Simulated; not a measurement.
# InPS4: Wannier functions and tight-binding models, part 3 of 4

Where do the localised orbitals of InPS4 sit, how far are they spread, and how do the settings change that? The runs, in order: PBE, anion s p, 4×4×4; PBE, anion s p, 6×6×6; PBE, anion p, 4×4×4; PBE, all s p, disentangled, 4×4×4; PBE, cation s and anion p, disentangled, 4×4×4; r2SCAN, anion s p, 4×4×4; r2SCAN, anion p, 4×4×4; r2SCAN, all s p, disentangled, 4×4×4 (level, trial orbitals, Wannier mesh).

Plane waves, PAW; no spin-orbit coupling unless a run is so named.

## 6. PBE, cation s and anion p, disentangled, 4×4×4

The input, input.yaml:

```yaml
crystal:
  lattice:
    - [-2.8834913053, 2.8834913053, 4.5104629513]
    - [2.8834913053, -2.8834913053, 4.5104629513]
    - [2.8834913053, 2.8834913053, -4.5104629513]
  atoms:
    - { symbol: In, position: [0.0, 0.0, 0.0] }
    - { symbol: P, position: [0.25, 0.75, 0.5] }
    - { symbol: S, position: [0.3613109338, 0.4353892199, 0.5355363233] }
    - { symbol: S, position: [0.5646107801, 0.1001471034, 0.9259217139] }
    - { symbol: S, position: [0.8998528966, 0.8257746105, 0.4644636767] }
    - { symbol: S, position: [0.1742253895, 0.6386890662, 0.0740782861] }
kpoints:
  mp_grid: { grid: [6, 6, 6] }
  band_path:
    path:
      - [[0.0, 0.0, 0.0], [1.970502452184e-18, -1.970502452184e-18, 0.5], [0.25, 0.25, 0.25], [1.4013429925e-17, 0.5, -1.4013429925e-17], [0.0, 0.0, 0.0], [0.5, 0.5, -0.5], [0.35217274497, 0.64782725503, -0.35217274497]]
      - [[-0.35217274497, 0.35217274497, 0.35217274497], [0.0, 0.0, 0.0]]
      - [[1.970502452184e-18, -1.970502452184e-18, 0.5], [-0.2043454899401, 0.2043454899401, 0.5]]
      - [[0.5, 0.5, -0.2043454899401], [0.5, 0.5, -0.5]]
    npoints: 10
hamiltonian:
  xc: pbe
scf:
  occupations: { method: fixed }
  n_extra_bands: 16
output:
  forces: false
  stress: false
  eigenvalues: true
  wannier:
    kmesh: [4, 4, 4]
    projections:
      - { species: In, l: s, shell: 5 }
      - { species: S, l: p, shell: 3 }
      - { species: P, l: p, shell: 3 }
    minimise: true
    write_hr: true
    conv_tol: 1.0e-08
    max_iter: 3000
    disentanglement: { window: [-6.01, 18.41], frozen_window: [-3.01, 7.21] }
```

On the command line:

```
$ dft run input.yaml --threads 2 --pin off --max-ram 20275MiB --backend cpu --events-out ev --progress --plain --runs-dir out
```

Standard output:

```text
scf.n_extra_bands = 16 over 21 filled bands (N_el = 42.0): the run solves 37 bands
Engine: dft, x86_64-unknown-linux-gnu
Pseudopotentials: kind: paw
Pseudopotential: In, paw, valence charge 13, recommended cutoff 420 eV (normal), In.paw
Pseudopotential: P, paw, valence charge 5, recommended cutoff 420 eV (normal), P.paw
Pseudopotential: S, paw, valence charge 6, recommended cutoff 420 eV (normal), S.paw
Functional definition: PBE
  parameter kappa = 0.804
  parameter beta = 0.06672455060314922
  exchange = pbe_x(kappa = kappa, mu = beta*pi^2/3)
  correlation = pbe_c(beta = beta)
Crystal: 6 atoms, lattice volume = 150.009 Å³
Basis set: ecut = 420 eV, 2911 PW (Γ)
Bands: 37, of which v1, the nominal top of the filled ones, is band 21 counted from 1 (20 counted from 0)
Symmetry: 4 space group operations
Space group: I-4 (ITA 82), of the structure as read, at distance tolerance 5.3e-5 Å
k-points: 36 of 216 (time reversal used)
Non-local potential: In, projectors of the file, l = 0: 2, l = 1: 2, l = 2: 2, l = 3: 2
Non-local potential: P, projectors of the file, l = 0: 2, l = 1: 2, l = 2: 2
Non-local potential: S, projectors of the file, l = 0: 2, l = 1: 2, l = 2: 2
PAW form: soft (Blöchl's): semilocal exchange-correlation on the pseudo side does not see the compensation charge
PAW one-centre angular grid: In, 590 points (default); XC on 64 Gauss nodes
PAW one-centre angular grid: P, 110 points (default); XC on 64 Gauss nodes
PAW one-centre angular grid: S, 110 points (default); XC on 64 Gauss nodes
Initial density: superposition of atomic densities (neutral atoms: chi_scale 0, normalization atom), corrected by the library's trained network
Initial wavefunctions: pseudopotential atomic-orbital guess
Functional: x = pbe(κ = 0.804, μ = 0.2195149727645171), c = pbe(β = 0.06672455060314922)
SCF iter   1: F=—  HF=-9963.983318 eV  |F-HF|=—  |Δ(HF+E_count)|=         —  Δρ=1.21e-3  dr2=1.56e-3  ethr=1.77e-3  ⟨swp⟩=5.4  Hψ=5468  notcnv=0  defer=499
preconditioner: auto → Resta (q_TF=auto, 2.207 Å⁻¹)  ε∞=2.9  [insulator: Δε(μ)=2.417 eV  Ē_g=14.429 eV  n_scr=26 (ndim 8)  ℏωp=19.6 eV  f_vac=0.040  ε∞_Penn≈2.9]
SCF iter   2: F=—  HF=-9963.982636 eV  |F-HF|=—  |Δ(HF+E_count)|=   6.82e-4  Δρ=7.88e-4  dr2=1.04e-3  ethr=3.72e-6  ⟨swp⟩=3.1  Hψ=2715  notcnv=0  defer=504
SCF iter   3: F=—  HF=-9963.982785 eV  |F-HF|=—  |Δ(HF+E_count)|=   1.49e-4  Δρ=3.36e-4  dr2=8.86e-5  ethr=2.49e-6  ⟨swp⟩=2.0  Hψ=1421  notcnv=0  defer=504
SCF iter   4: F=—  HF=-9963.982980 eV  |F-HF|=—  |Δ(HF+E_count)|=   1.95e-4  Δρ=1.36e-4  dr2=2.30e-5  ethr=2.11e-7  ⟨swp⟩=2.6  Hψ=1705  notcnv=0  defer=452
SCF iter   5: F=—  HF=-9963.983008 eV  |F-HF|=—  |Δ(HF+E_count)|=   2.85e-5  Δρ=6.12e-5  dr2=1.12e-5  ethr=5.48e-8  ⟨swp⟩=2.0  Hψ=1376  notcnv=0  defer=479
SCF iter   6: F=—  HF=-9963.983008 eV  |F-HF|=—  |Δ(HF+E_count)|=   2.45e-7  Δρ=2.39e-5  dr2=1.96e-6  ethr=2.65e-8  ⟨swp⟩=2.2  Hψ=1388  notcnv=0  defer=495
SCF iter   7: F=-9963.983008 eV  HF=-9963.983008 eV  |F-HF|=2.92e-8  |Δ(HF+E_count)|=   3.92e-7  Δρ=3.25e-6  dr2=3.95e-8  ethr=2.38e-10  ⟨swp⟩=11.8  Hψ=9154  notcnv=0
SCF 1 converged in 7 iterations: F = -9963.983008 eV  dr2 = 3.95e-8
NSCF: frozen V_eff on 94 k-points
NSCF: frozen V_eff on 16 k-points
the Wannier pass solved 16 of the 64 points of its mesh, and has the states at the others by symmetry: states obtained by the crystal's operations at points that were solved too leave a residual of 2.33e-13 eV (read by the count's bands and the next), within 1.11e-5 eV
NSCF: frozen V_eff on 16 k-points
the Wannier pass solved 16 of the 64 points of its mesh, and has the states at the others by symmetry: states obtained by the crystal's operations at points that were solved too leave a residual of 2.56e-13 eV (read by the count's bands and the next), within 1.11e-5 eV
SCF converged after 7 iterations
Free energy (F): -9963.983008 eV
Harris-Foulkes:  -9963.983008 eV  (|F-HF|=2.92e-8)
Internal energy: -9963.983008 eV  (E = F + TS)
E sigma→0 (E₀):  -9963.983008 eV
Fermi energy:    3.985112 eV
--- Per-component energies (eV) ---
  E_band       = -146.363460
  E_kinetic    = 743.144063
  E_local      = -2329.345883  (includes V_loc(G=0)·N_el)
  E_nonlocal   = 515.561160
  E_hartree    = 883.340741
  E_xc         = -664.558634
  E_vxc        = -508.823035  (∫ρ·V_xc dr)
  E_paw        = -7127.259208  (= ΣΔE_a)
  E_vpaw       = -333.581754  (= ΣTr[D̂ρ^β])
  E_aug_tail   = 0.000036  (compensation charges beyond the density's cutoff)
  E_ewald      = -1984.865282
  E_smearing   = -0.000000  (= −TS)
  E_closure    = -0.000000  (closes the sum)
  Σ components = -9963.983008   (vs F -9963.983008, Δ=0.00e0)
--- Band table (eV; the first three rows and the last of 36) ---
  k-point 0: bands = ["-11.2989", "-10.1690", "-10.0856", "-10.0856", "-9.8512", "-9.8447", "-7.9663", "-7.9663", "-7.5112", "-4.6504", "-1.1208", "-1.1208", "-0.4435", "0.0888", "0.9907", "2.1740", "2.6162", "2.6162", "3.3481", "3.3481", "3.5784", "6.4087", "7.2074", "7.7343", "8.8902", "8.8902", "9.6885", "10.7574", "11.0157", "11.0157", "11.8871", "13.0685", "13.2283", "13.6901", "13.9335", "13.9335", "14.5724"]
  k-point 1: bands = ["-11.2713", "-10.1766", "-10.0803", "-10.0368", "-9.8506", "-9.8435", "-8.0946", "-7.9990", "-7.5760", "-4.4450", "-1.4653", "-1.0063", "-0.4790", "0.5350", "1.0894", "2.2476", "2.5179", "2.5944", "3.1513", "3.2722", "3.3788", "6.8350", "7.3670", "7.8694", "8.7800", "8.8902", "9.6703", "10.3952", "10.8572", "11.5633", "12.0443", "12.6257", "12.8190", "13.1383", "13.9697", "14.1755", "14.4300"]
  k-point 2: bands = ["-11.2185", "-10.1938", "-10.0681", "-9.9160", "-9.8455", "-9.8411", "-8.3446", "-8.0415", "-7.7414", "-3.9936", "-1.9519", "-0.7037", "-0.5670", "0.8781", "1.3332", "1.9553", "2.3097", "2.7172", "3.1569", "3.2204", "3.6857", "6.8679", "7.2942", "8.0532", "8.6227", "8.8348", "9.2896", "10.1240", "11.4098", "11.6290", "12.0548", "12.4330", "12.4645", "13.0433", "13.7720", "14.1850", "14.3762"]
  k-point 35: bands = ["-11.2119", "-10.0597", "-10.0597", "-9.9269", "-9.8814", "-9.7914", "-8.3993", "-8.0840", "-8.0840", "-3.5263", "-1.5361", "-0.5194", "-0.5194", "0.0295", "1.8457", "1.9877", "2.1876", "2.1876", "3.1900", "3.5652", "3.5652", "6.5904", "6.8937", "7.6959", "7.6959", "9.0215", "9.3893", "11.1105", "11.1105", "11.1427", "11.2700", "13.1379", "13.1379", "13.4791", "13.7588", "14.3911", "15.9295"]
Wannier search: line search 1 of at most 3000: gauge-dependent spread (as the search counts it) 2.5468195 Å², largest recent change 7.3e-1 Å² and fall left 1.8e-3 Å² against conv_tol 1.0e-8 Å², 0 stops escaped
```

Wall time 22 s (2 threads of AMD EPYC 7R13 (Zen 3), shared host); peak memory 0.75 GiB.

The windows are typed on the program's own energy scale, on which the last band filled by count tops at 3.99 eV.

The head of wannier.spreads.toml:

```toml
omega_i_ang2 = 33.205269199682334
omega_d_ang2 = 0.024590558418489318
omega_od_ang2 = 2.4511547684482635
omega_total_ang2 = 35.681014526549085
least_projectability = 0.23109287499787187
b_vectors_match_mmn = true
n_iter = 37
converged = true
rejected_fitted_steps = 0
dis_converged = true
dis_n_iter = 455
dis_n_moved = 0
dis_level_miss = 0.0037576402419821457
```

The functions (centres in Å, on-site energies from the top of the filled bands):

```
 n      x       y       z  spread (Å²)  on-site (eV)  nearest atoms  distance (Å)
 1  0.000   0.000   0.000        3.374         0.449            In1          0.00
 2  1.730   1.268   1.218        2.089        -1.525             S3          0.08
 3  1.755   1.238   1.151        1.787        -0.984             S3          0.10
 4  1.667   1.302   1.118        2.459         0.064             S3          0.11
 5  1.268   4.037  -1.218        2.088        -1.528             S4          0.08
 6  1.302   4.100  -1.118        2.459         0.063             S4          0.11
 7  1.238   4.012  -1.151        1.788        -0.983             S4          0.10
 8  1.153   1.616   5.728        2.091        -1.525             S5          0.08
 9  1.129   1.645   5.661        1.787        -0.983             S5          0.10
10  1.216   1.581   5.629        2.458         0.062             S5          0.11
11  1.615  -1.153   3.293        2.089        -1.521             S6          0.08
12  1.581  -1.216   3.392        2.459         0.068             S6          0.11
13  1.645  -1.129   3.360        1.788        -0.980             S6          0.10
14  2.844  -0.003   2.243        2.319         0.989             P2          0.04
15  2.899  -0.028   2.289        2.326         0.991             P2          0.05
16  2.910   0.032   2.234        2.319         0.993             P2          0.05
```

The largest hoppings ⟨m, 0|H|n, R⟩, one of each Hermitian pair (signs follow the phases of the functions):

| m | n | R | distance (Å) | t (eV) |
| --- | --- | --- | --- | --- |
| 12 | 16 | 0 0 0 | 2.16 | 3.339 |
| 10 | 14 | 1 0 0 | 2.13 | 3.097 |
| 4 | 15 | 0 0 0 | 2.16 | -2.877 |
| 15 | 6 | 0 1 0 | 2.10 | 2.346 |
| 14 | 6 | 0 1 0 | 2.15 | 2.327 |
| 4 | 16 | 0 0 0 | 2.10 | 1.738 |
| 8 | 1 | 1 1 1 | 2.47 | 1.638 |
| 5 | 1 | 1 0 1 | 2.47 | -1.636 |

Interpolated bands at the corners of the path, eV from the top of the filled bands (the lowest 8 left out):

| point | e9 | e10 | e11 | e12 | e13 | e14 | e15 | e16 |
| --- | --- | --- | --- | --- | --- | --- | --- | --- |
| Γ | -0.64 | -0.64 | -0.41 | 2.42 | 3.22 | 4.01 | 5.38 | 5.38 |
| X | -0.66 | -0.56 | 0.00 | 2.52 | 3.16 | 4.54 | 5.09 | 5.53 |
| P | -0.60 | -0.51 | -0.37 | 2.81 | 3.09 | 4.46 | 4.89 | 5.61 |
| N | -1.12 | -0.43 | -0.30 | 2.82 | 3.49 | 4.63 | 5.11 | 5.81 |
| Γ | -0.64 | -0.64 | -0.41 | 2.42 | 3.22 | 4.01 | 5.38 | 5.38 |
| M | -0.80 | -0.42 | -0.42 | 2.61 | 2.91 | 5.14 | 5.14 | 5.45 |
| S | -0.99 | -0.63 | -0.22 | 2.82 | 2.95 | 4.93 | 5.09 | 5.65 |
| S_0 | -0.99 | -0.63 | -0.22 | 2.82 | 2.95 | 4.93 | 5.09 | 5.65 |
| Γ | -0.64 | -0.64 | -0.41 | 2.42 | 3.22 | 4.01 | 5.38 | 5.38 |
| X | -0.66 | -0.56 | 0.00 | 2.52 | 3.16 | 4.54 | 5.09 | 5.53 |
| R | -0.86 | -0.46 | -0.19 | 2.72 | 3.10 | 4.73 | 5.20 | 5.47 |
| G | -0.86 | -0.46 | -0.19 | 2.72 | 3.10 | 4.73 | 5.20 | 5.47 |
| M | -0.80 | -0.42 | -0.42 | 2.61 | 2.91 | 5.14 | 5.14 | 5.45 |

Along the path each interpolated band stays within 0.02, 0.01, 0.02, 0.02, 0.01, 0.01, 0.01, 0.01, 0.01, 0.00, 0.01, 0.03 and so on, 0.47 at most for the rest, eV of the nearest computed level, from the lowest band up; bands outside the frozen window needn't match, and between the mesh's points a coarse mesh lets the others stray too.

The least projectability is 0.23: some state is hardly reached by the trial orbitals.

## 7. r2SCAN, anion s p, 4×4×4

Edit input.yaml of step 6 so:

```diff
@@ -22,6 +22,6 @@
 hamiltonian:
-  xc: pbe
+  xc: r2scan
 scf:
   occupations: { method: fixed }
-  n_extra_bands: 16
+  n_extra_bands: 6
 output:
@@ -33,4 +33,5 @@
     projections:
-      - { species: In, l: s, shell: 5 }
+      - { species: S, l: s, shell: 3 }
       - { species: S, l: p, shell: 3 }
+      - { species: P, l: s, shell: 3 }
       - { species: P, l: p, shell: 3 }
@@ -40,2 +41 @@
     max_iter: 3000
-    disentanglement: { window: [-6.01, 18.41], frozen_window: [-3.01, 7.21] }
```

On the command line:

```
$ dft run input.yaml --threads 2 --pin off --max-ram 20275MiB --backend cpu --events-out ev --progress --plain --runs-dir out
```

Standard output (excerpt; [...] marks lines left out):

```text
scf.n_extra_bands = 6 over 21 filled bands (N_el = 42.0): the run solves 27 bands
[...]
[... 1 set-up line as earlier in the session ...]
Pseudopotential: In, paw, valence charge 13, recommended cutoff 500 eV (meta_gga), In.paw
Pseudopotential: P, paw, valence charge 5, recommended cutoff 500 eV (meta_gga), P.paw
Pseudopotential: S, paw, valence charge 6, recommended cutoff 500 eV (meta_gga), S.paw
Functional definition: r2SCAN
[...]
SCF converged after 7 iterations
Free energy (F): -9997.215578 eV
[...]
E sigma→0 (E₀):  -9997.215578 eV
Fermi energy:    3.717192 eV
[...]
--- Band table (eV; the first three rows and the last of 36) ---
[... band rows left out ...]
[...]
Wannier search: line search 1 of at most 3000: gauge-dependent spread (as the search counts it) 11.3293275 Å², largest recent change 3.0e0 Å² and fall left 4.8e-2 Å² against conv_tol 1.0e-8 Å², 0 stops escaped
```

It took 26 s on 2 threads of AMD EPYC 7R13 (Zen 3), shared host; peak memory 0.98 GiB.

wannier.win names the bands that the functions span: 1, 7-21, combinations of 22-28 (counted from 1; 21 are filled). Combinations are drawn from entangled bands, so such a model needn't follow any one band.

The head of wannier.spreads.toml:

```toml
omega_i_ang2 = 36.70908745292114
omega_d_ang2 = 0.029123792678439633
omega_od_ang2 = 6.22097826774476
omega_total_ang2 = 42.95918951334434
least_projectability = 0.5167108489509784
b_vectors_match_mmn = true
n_iter = 42
converged = true
rejected_fitted_steps = 1
```

The functions (centres in Å, on-site energies from the top of the filled bands):

| n | x | y | z | spread (Å²) | on-site (eV) | nearest atoms | distance (Å) |
| --- | --- | --- | --- | --- | --- | --- | --- |
| 1 | 1.821 | 0.906 | 1.498 | 2.664 | -4.030 | S3 | 0.54 |
| 2 | 0.906 | 3.946 | -1.498 | 2.664 | -4.030 | S4 | 0.54 |
| 3 | 1.062 | 1.978 | 6.008 | 2.664 | -4.030 | S5 | 0.54 |
| 4 | 1.978 | -1.062 | 3.013 | 2.664 | -4.030 | S6 | 0.54 |
| 5 | 2.057 | 1.279 | 0.891 | 1.667 | -3.447 | S3 | 0.42 |
| 6 | 1.137 | 0.976 | 0.768 | 1.839 | -4.901 | S3 | 0.82 |
| 7 | 1.599 | 1.701 | 1.346 | 1.553 | -3.661 | S3 | 0.44 |
| 8 | 1.279 | 3.710 | -0.891 | 1.667 | -3.447 | S4 | 0.42 |
| 9 | 1.701 | 4.168 | -1.346 | 1.553 | -3.661 | S4 | 0.44 |
| 10 | 0.976 | 4.630 | -0.768 | 1.839 | -4.901 | S4 | 0.82 |
| 11 | 0.827 | 1.605 | 5.401 | 1.667 | -3.447 | S5 | 0.42 |
| 12 | 1.746 | 1.908 | 5.279 | 1.839 | -4.901 | S5 | 0.82 |
| 13 | 1.284 | 1.182 | 5.856 | 1.553 | -3.661 | S5 | 0.44 |
| 14 | 1.605 | -0.827 | 3.619 | 1.667 | -3.447 | S6 | 0.42 |
| 15 | 1.182 | -1.284 | 3.165 | 1.553 | -3.661 | S6 | 0.44 |
| 16 | 1.908 | -1.746 | 3.742 | 1.839 | -4.901 | S6 | 0.82 |
| 17 | 2.479 | 0.329 | 2.607 | 3.017 | -1.968 | P2 | 0.63 |
| 18 | 3.213 | 0.405 | 1.903 | 3.017 | -1.968 | P2 | 0.63 |
| 19 | 3.288 | -0.329 | 2.607 | 3.017 | -1.968 | P2 | 0.63 |
| 20 | 2.554 | -0.405 | 1.903 | 3.017 | -1.968 | P2 | 0.63 |

Along the path each interpolated band stays within 0.01, 0.01, 0.01, 0.01, 0.01, 0.01, 0.02, 0.02, 0.01, 0.01, 0.02, 0.01 and so on, 0.48 at most for the rest, eV of the nearest computed level, from the lowest band up.

[end of part 3 of 4]
